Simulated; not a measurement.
NbIO2: ¹⁷O NMR of the central transition

Cell: a Materials Project structure (computed, not necessarily an observed phase).

Space group Pnma (No. 62); a = 21.4195, b = 3.8007, c = 3.9668 Å.

| site | Wyckoff | site symmetry | x | y | z |
| --- | --- | --- | --- | --- | --- |
| Nb | 4c | .m. | 0.9344 | 0.2500 | 0.5468 |
| I | 4c | .m. | 0.6720 | 0.2500 | 0.9972 |
| O9 | 4c | .m. | 0.4282 | 0.2500 | 0.4967 |
| O12 | 4c | .m. | 0.4685 | 0.7500 | 0.0067 |

One atom of each set is listed.

Level of theory: DFT, r2SCAN, plane waves and PAW, scalar-relativistic, 500 eV cutoff, Γ-centred 1×6×5 k-points, Fermi–Dirac smearing 0.02 eV.

¹⁷O has I = 5/2 and Q = -25.58 mb (Pyykkö 2018); at 9.4 T its Larmor frequency is ν₀ = 54.3 MHz. Only the quadrupole interaction is simulated: positions count from each site's isotropic chemical shift, and J coupling is left out, as are shift anisotropy and dipolar coupling, which fast spinning averages.

(1) What does the ¹⁷O spectrum (fast magic-angle spinning) show for each site?

Answers

(1) 

| site | first shell | C_Q (MHz) | η | P_Q (MHz) | δ_QIS (ppm) | breadth (kHz) |
| --- | --- | --- | --- | --- | --- | --- |
| O9 | 2 Nb at 1.82–2.16 Å, angle 172° | -0.728 | 0.20 | 0.733 | -1.09 | 0.134 |
| O12 | 3 Nb at 2.05–2.09 Å | 2.73 | 0.40 | 2.80 | -16.0 | 2.01 |

δ_QIS = −(ν_Q²/30ν₀²)[I(I+1) − 3/4](1 + η²/3) × 10⁶ ppm with ν_Q = 3|C_Q|/[2I(2I−1)]; it falls as 1/B₀² in ppm, and the breadth as 1/B₀ in kHz.

At O12 V_zz stands upright on the plane through its three neighbours (within 1°).

At this cell the principal stresses reach 5 GPa in size with r2SCAN, which can matter for small gradients. The largest force is 0.7 eV/Å, so the atoms aren't at the calculated equilibrium and relaxing them would move these values. Without spin–orbit coupling (the program notes it for Nb) the gradients can shift by some per cent, and by up to a factor of two, as the program warns.

The run took 94 s of wall time (94 s of CPU time) and 1.4 GiB at its peak, on 1 thread of Arm Neoverse V1 (aarch64; 8 cores open to the job, memory cap 2.5 GiB, no GPU), a shared host with a load of 0.5 a core.
